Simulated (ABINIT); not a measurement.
# NbC (Niobocarbide) (Fm-3m) in ABINIT: convergence with pawecutdg

Aim: find how far pawecutdg must go before the results for NbC (Niobocarbide) settle, at LDA. This setting moves, with any that are tied to it; all else stays.

Everything below comes from runs of ABINIT 10.8.3 (patched build). Logs are shortened: lines on timing, memory, paths and dates and some standing lists are left out, and cuts for length are marked. The log counts tension as positive stress, the text compression.

## 1. The crystal as given

Symmetry: Fm-3m, No. 225, cubic system. Conventional cell: a = 4.469 Å, b = 4.469 Å, c = 4.469 Å, α = 90.00°, β = 90.00°, γ = 90.00°. Nb (site symmetry m-3m) has 6 C at 2.23 Å as nearest neighbours. Around C (site symmetry m-3m) lie 6 Nb at 2.23 Å.

## 2. With pawecutdg 19 Ha

run.abi

```
# Pseudopotentials
pp_dirpath "./"
pseudos "Nb.LDA_PW-JTH.xml, C.LDA_PW-JTH.xml"

# Structure
acell 3.1601309158 3.1601309158 3.1601309158 Angstrom
rprim
     0.0000000000     0.7071067812     0.7071067812
     0.7071067812     0.0000000000     0.7071067812
     0.7071067812     0.7071067812     0.0000000000
ntypat 2
znucl 41 6
natom 2
typat 1 2
xred
     0.0000000000     0.0000000000     0.0000000000
     0.5000000000     0.5000000000     0.5000000000

# Plane-wave basis
ecut 19.0
pawecutdg 19.0

# k points
kptopt 1
ngkpt 10 10 10
nshiftk 1
shiftk 0.0 0.0 0.0

# Exchange and correlation
ixc 7

# Bands and occupations
nband 13
occopt 4
tsmear 0.1 eV

# SCF cycle
nstep 100
tolvrs 1.0e-9

# Output
iomode 3
prtwf 0
prtden 0
prteig 0
prtebands 0
enunit 1
```

Potentials or basis: JTH PAW LDA v2.0.

Command:

```console
$ abinit run.abi > log 2>&1
```

run.abo:

```text
.Version 10.8.3 of ABINIT
 Symmetries : space group Fm -3 m (#225); Bravais cF (face-center cubic)
================================================================================
 Values of the parameters that define the memory need of the present run
     intxc =       0    ionmov =       0      iscf =      17    lmnmax =      18
     lnmax =       6     mgfft =      24  mpssoang =       3    mqgrid =    3001
     natom =       2  nloc_mem =       2    nspden =       1   nspinor =       1
    nsppol =       1      nsym =      48    n1xccc =       1    ntypat =       2
    occopt =       4   xclevel =       1
       mpw =         610          nfft =       13824          nkpt =          47
 PAW method is used; the additional fine FFT grid is defined by:
   mgfftf=        24    nfftf =     13824
================================================================================
================================================================================

--------------------------------------------------------------------------------
------------- Echo of variables that govern the present computation ------------
--------------------------------------------------------------------------------
 -outvars: echo values of preprocessed input variables --------
            acell      5.9717819529E+00  5.9717819529E+00  5.9717819529E+00 Bohr
              amu      9.29063800E+01  1.20110000E+01
             ecut      1.90000000E+01 Hartree
           enunit           1
              ixc           7
         kptrlatt       10    0    0      0   10    0      0    0   10
          kptrlen      5.97178195E+01
            natom           2
            nband          13
            ngfft          24      24      24
          ngfftdg          24      24      24
             nkpt          47
            nstep         100
             nsym          48
           ntypat           2
           occopt           4
        pawecutdg      1.90000000E+01 Hartree
           prtden           0
        prtebands           0
           prteig           0
            prtwf           0
            rprim      0.0000000000E+00  7.0710678120E-01  7.0710678120E-01
                       7.0710678120E-01  0.0000000000E+00  7.0710678120E-01
                       7.0710678120E-01  7.0710678120E-01  0.0000000000E+00
          spgroup         225
           tolvrs      1.00000000E-09
           tsmear      3.67493222E-03 Hartree
            typat      1  2
           useylm           1
           xangst      0.0000000000E+00  0.0000000000E+00  0.0000000000E+00
                       2.2345500000E+00  2.2345500000E+00  2.2345500000E+00
            xcart      0.0000000000E+00  0.0000000000E+00  0.0000000000E+00
                       4.2226875147E+00  4.2226875147E+00  4.2226875147E+00
             xred      0.0000000000E+00  0.0000000000E+00  0.0000000000E+00
                       5.0000000000E-01  5.0000000000E-01  5.0000000000E-01
            znucl       41.00000    6.00000

================================================================================

 chkinp: Checking input parameters for consistency.

[... 116 lines left out ...]
 ----iterations are completed or convergence reached----

 Mean square residual over all n,k,spin=   78.422E-10; max=  39.584E-07
 reduced coordinates (array xred) for    2 atoms
       0.000000000000      0.000000000000      0.000000000000
       0.500000000000      0.500000000000      0.500000000000
 rms dE/dt=  0.0000E+00; max dE/dt=  0.0000E+00; dE/dt below (all hartree)
    1       0.000000000000      0.000000000000      0.000000000000
    2       0.000000000000      0.000000000000      0.000000000000

 cartesian coordinates (angstrom) at end:
    1      0.00000000000000     0.00000000000000     0.00000000000000
    2      2.23455000004195     2.23455000004195     2.23455000004195

 cartesian forces (hartree/bohr) at end:
    1     -0.00000000000000    -0.00000000000000    -0.00000000000000
    2     -0.00000000000000    -0.00000000000000    -0.00000000000000
 frms,max,avg= 0.0000000E+00 0.0000000E+00   0.000E+00  0.000E+00  0.000E+00 h/b

 cartesian forces (eV/Angstrom) at end:
    1     -0.00000000000000    -0.00000000000000    -0.00000000000000
    2     -0.00000000000000    -0.00000000000000    -0.00000000000000
 frms,max,avg= 0.0000000E+00 0.0000000E+00   0.000E+00  0.000E+00  0.000E+00 e/A
 length scales=  5.971781952876  5.971781952876  5.971781952876 bohr
              =  3.160130915800  3.160130915800  3.160130915800 angstroms
 Fermi (or HOMO) energy (eV) =  14.56078   Average Vxc (eV)= -13.26242
 Eigenvalues (   eV  ) for nkpt=  47  k points:
 kpt#   1, nband= 13, wtk=  0.00100, kpt=  0.0000  0.0000  0.0000 (reduced coord)
 -40.89675  -16.66185  -16.66185  -16.66185    1.40068   13.36600   13.36600   13.36600
  14.48183   14.48183   14.48183   15.04896   15.04896
 prteigrs : prtvol=0 or 1, do not print more k-points.

--- !EnergyTerms
iteration_state     : {dtset: 1, }
comment             : Components of total free energy in Hartree
kinetic             :  1.63729788259907E+01
hartree             :  8.57616170580652E+00
xc                  : -8.69639286472062E+00
Ewald energy        : -5.69265248956898E+01
psp_core            :  2.24226265586028E+00
local_psp           : -4.00444796345573E+01
PAW spherical_terms :  1.49427149274320E+01
internal            : -6.35332792798782E+01
'-kT*entropy'       :  5.20954435217729E-05
total_energy        : -6.35332271844347E+01
total_energy_eV     : -1.72882718436931E+03
...

--- !EnergyTermsDC
iteration_state     : {dtset: 1, }
comment             : '"Double-counting" decomposition of free energy'
band_energy         : -3.72421526017277E+00
Ewald energy        : -5.69265248956898E+01
psp_core            :  2.24226265586028E+00
xc_dc               : -7.26905669327688E+00
PAW spherical_terms :  2.14425771229756E+00
internal            : -6.35332764809816E+01
'-kT*entropy'       :  5.20954435217729E-05
total_energy_dc     : -6.35332243855381E+01
total_energy_dc_eV  : -1.72882710820746E+03
...

--- !EnergyTermsWithPAWCore
iteration_state     : {dtset: 1, }
comment             : 'Components of total free energy, including PAW core contributions'
Total energy        : -3.85381828005564E+03
Total energy DC     : -3.85381827725674E+03
Total energy (eV)   : -1.04867737740416E+05
Total energy DC (eV): -1.04867737664254E+05
...

 Cartesian components of stress tensor (hartree/bohr^3)
  sigma(1 1)=  3.27824786E-04  sigma(3 2)=  0.00000000E+00
  sigma(2 2)=  3.27824786E-04  sigma(3 1)=  0.00000000E+00
  sigma(3 3)=  3.27824786E-04  sigma(2 1)=  0.00000000E+00

-Cartesian components of stress tensor (GPa)         [Pressure= -9.6449E+00 GPa]
- sigma(1 1)=  9.64493820E+00  sigma(3 2)=  0.00000000E+00
- sigma(2 2)=  9.64493820E+00  sigma(3 1)=  0.00000000E+00
- sigma(3 3)=  9.64493820E+00  sigma(2 1)=  0.00000000E+00

== END DATASET(S) ==============================================================
================================================================================

 -outvars: echo values of variables after computation  --------
            acell      5.9717819529E+00  5.9717819529E+00  5.9717819529E+00 Bohr
           etotal     -6.3533224386E+01
            fcart     -0.0000000000E+00 -0.0000000000E+00 -0.0000000000E+00
                      -0.0000000000E+00 -0.0000000000E+00 -0.0000000000E+00
            rprim      0.0000000000E+00  7.0710678120E-01  7.0710678120E-01
                       7.0710678120E-01  0.0000000000E+00  7.0710678120E-01
                       7.0710678120E-01  7.0710678120E-01  0.0000000000E+00
           strten      3.2782478608E-04  3.2782478608E-04  3.2782478608E-04
                       0.0000000000E+00  0.0000000000E+00  0.0000000000E+00
           xangst      0.0000000000E+00  0.0000000000E+00  0.0000000000E+00
                       2.2345500000E+00  2.2345500000E+00  2.2345500000E+00
             xred      0.0000000000E+00  0.0000000000E+00  0.0000000000E+00
                       5.0000000000E-01  5.0000000000E-01  5.0000000000E-01
 Calculation completed.
```

Wall time 11 s (1 thread of Arm Neoverse V1, shared host); peak memory 0.07 GiB.

Results:

```yaml
Free_energy: -1728.8271 eV
Pressure: -9.6 GPa
Band_gap_on_the_k_mesh: none (metal or under the smearing width)
Valence_electrons_inside_the_program's_atomic_spheres: Nb 10.16; C 2.41
```

## 3. With pawecutdg 22.8

Edit run.abi of step 2 so:

```diff
@@ -20,3 +20,3 @@
 ecut 19.0
-pawecutdg 19.0
+pawecutdg 22.8
```

Potentials or basis: JTH PAW LDA v2.0.

Command:

```console
$ abinit run.abi > log 2>&1
```

Run time: 11 s. Hardware: 1 thread of Arm Neoverse V1, shared host; peak memory 0.07 GiB.

Results (log left out):

```
Free energy                                           : -1728.8277 eV
Pressure                                              : -9.6 GPa
Band gap on the k mesh                                : none (metal or under the smearing width)
Valence electrons inside the program's atomic spheres : Nb 10.16; C 2.45
```

## 4. With pawecutdg 28.5

Edit run.abi of step 3 so:

```diff
@@ -20,3 +20,3 @@
 ecut 19.0
-pawecutdg 22.8
+pawecutdg 28.5
```

Command:

```console
$ abinit run.abi > log 2>&1
```

Run time: 11 s. Hardware: 1 thread of Arm Neoverse V1, shared host; peak memory 0.08 GiB.

It converged, with:

* Free energy: -1728.8264 eV
* Pressure: -9.6 GPa
* Band gap on the k mesh: none (metal or under the smearing width)
* Valence electrons inside the program's atomic spheres: Nb 10.17; C 2.45

## 5. With pawecutdg 34.2

Edit run.abi of step 4 so:

```diff
@@ -20,3 +20,3 @@
 ecut 19.0
-pawecutdg 28.5
+pawecutdg 34.2
```

Command:

```console
$ abinit run.abi > log 2>&1
```

Wall time 11 s (1 thread of Arm Neoverse V1, shared host); peak memory 0.08 GiB.

The run converged. Its results:

```yaml
Free_energy: -1728.8265 eV
Pressure: -9.6 GPa
Band_gap_on_the_k_mesh: none (metal or under the smearing width)
Valence_electrons_inside_the_program's_atomic_spheres: Nb 10.17; C 2.43
```

## 6. With pawecutdg 41.8

Edit run.abi of step 5 so:

```diff
@@ -20,3 +20,3 @@
 ecut 19.0
-pawecutdg 34.2
+pawecutdg 41.8
```

Potentials or basis: JTH PAW LDA v2.0.

Command:

```console
$ abinit run.abi > log 2>&1
```

It took 11 s on 1 thread of Arm Neoverse V1, shared host; peak memory 0.08 GiB.

It converged, with:

```
Free energy                                           : -1728.8269 eV
Pressure                                              : -9.6 GPa
Band gap on the k mesh                                : none (metal or under the smearing width)
Valence electrons inside the program's atomic spheres : Nb 10.17; C 2.43
```

## 7. With pawecutdg 51.3

Edit run.abi of step 6 so:

```diff
@@ -20,3 +20,3 @@
 ecut 19.0
-pawecutdg 41.8
+pawecutdg 51.3
```

Command:

```console
$ abinit run.abi > log 2>&1
```

It took 11 s on 1 thread of Arm Neoverse V1, shared host; peak memory 0.09 GiB.

Results (log left out):

```
Free energy                                           : -1728.8268 eV
Pressure                                              : -9.6 GPa
Band gap on the k mesh                                : none (metal or under the smearing width)
Valence electrons inside the program's atomic spheres : Nb 10.17; C 2.43
```

## 8. With pawecutdg 62.7

Edit run.abi of step 7 so:

```diff
@@ -20,3 +20,3 @@
 ecut 19.0
-pawecutdg 51.3
+pawecutdg 62.7
```

Command:

```console
$ abinit run.abi > log 2>&1
```

It took 12 s on 1 thread of Arm Neoverse V1, shared host; peak memory 0.1 GiB.

It converged, with:

```
Free energy                                           : -1728.8269 eV
Pressure                                              : -9.6 GPa
Band gap on the k mesh                                : none (metal or under the smearing width)
Valence electrons inside the program's atomic spheres : Nb 10.18; C 2.44
```

## 9. Summary

```
pawecutdg  energy less the tightest run (meV/atom)  pressure (GPa)  SCF cycles  CPU time (s)  peak memory (GiB)
    19 Ha                                    -0.11           -9.64          11            11               0.07
     22.8                                    -0.39           -9.56          11            11               0.07
     28.5                                     0.26           -9.59          11            11               0.08
     34.2                                     0.18           -9.61          11            11               0.08
     41.8                                    -0.02           -9.60          11            11               0.08
     51.3                                     0.02           -9.59          11            11               0.09
     62.7                                     0.00           -9.60          11            12                0.1
```

Against the tightest run, the energy stays within 1 meV/atom from 19 Ha on; the pressure stays within 0.1 GPa from 19 Ha on. The tightest run that finished is the yardstick and may itself not be fully converged.
